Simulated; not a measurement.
**MnAu: the effect of functional**

Crystal: MnAu.

```
Au Mn
1.0
     3.20776    0.00000    0.00000
     0.00000    3.20776    0.00000
     0.00000    0.00000    3.20776
Au Mn
1 1
Direct
  0.00000 0.00000 0.00000
  0.50000 0.50000 0.50000
```

The cell comes from a database or a generator and needn't be the stable form of this composition.

Alike in all runs:

| Item | Value |
| --- | --- |
| Program | unnamed code |
| Task | band structure |
| Potentials or basis | all-electron LAPW, scalar-relativistic |
| Cutoff | 252 eV (chosen from the basis error) |
| Basis error allowed | 0.001 eV/atom |
| k mesh | 8 × 8 × 8 |
| Occupations | fermi-dirac, width 0.05 eV |
| Spin | collinear spin, ferromagnetic start |
| Starting moments | [0.0, 4.0] μB |

```tsv
functional	pressure (GPa)	moment (μB)
PBEsol	?	?
LDA	-11.7	3.96
r2SCAN	0.6	4.30
```

Task: What does the run with functional PBEsol give?

Result: Pressure -6.0 GPa; moment 4.06 μB.

Wall time of the runs with 2 atoms in the input: PBEsol band structure, 16 s; LDA band structure, 19 s; r2SCAN band structure, 26 s. They ran on 2 threads of AMD EPYC 7R13 (Zen 3). This isn't a like-for-like benchmark. The hosts were shared with other jobs. The program was a development build.
